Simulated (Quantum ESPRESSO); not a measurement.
GaAs:

```
As Ga
1.0
     2.67506    0.00000    0.00000
     0.00000    5.26948    0.00000
     0.00000    0.00000    2.82210
As Ga
1 1
Direct
  0.00000 0.00000 0.00061
  0.00000 0.50000 0.64939
```

Measurements of this composition are mostly on another form, of space group No. 216.

| Property | Result |
| --- | --- |
| Program | Quantum ESPRESSO 7.5 |
| Task | single point |
| Functional | PBE |
| Potentials or basis | SSSP 1.3 efficiency PBE |
| Cutoff | 952 eV |
| Density cutoff | 7619 eV |
| k mesh | 10 × 5 × 9 |
| Occupations | fermi-dirac, width 0.05 eV |
| Spin | no spin polarisation |

On this cell: pressure -0.1 GPa; largest force 0.061 eV/Å; band gap on the k mesh none (metal or under the smearing width).

The same run follows on a disturbed copy (atoms moved at random, drawn with an rms of 0.05 Å):

```xyz
2
Lattice="2.6751 0.0000 0.0000 0.0000 5.2695 0.0000 0.0000 0.0000 2.8221" Properties=species:S:1:pos:R:3 pbc="T T T"
As   -0.0005    0.0336   -0.0106
Ga   -0.0722    2.6436    1.8226
```

**Question.** What changes?

**Answer.** The energy (extrapolated to zero smearing) moves by +0.7 meV/atom; pressure -0.1 GPa; largest force 0.082 eV/Å; band gap on the k mesh none (metal or under the smearing width).

Forces on the atoms (eV/Å):
```
As  -0.025 -0.050 -0.060
Ga   0.025  0.050  0.060
```

Stress tensor (GPa, compression positive):
```
-1.38  0.00  0.00
 0.00  0.65 -0.08
 0.00 -0.08  0.57
```

Of two timed runs behind this (PBE single point; inputs of 2 atoms), the shorter took 72 s of wall time and the longer 2.2 min, on one thread of AMD EPYC 9R14 (Zen 4). Launch command of the longer: `OMP_NUM_THREADS=1 pw.x -in pw.in > pw.out`. The hosts were shared with other jobs.
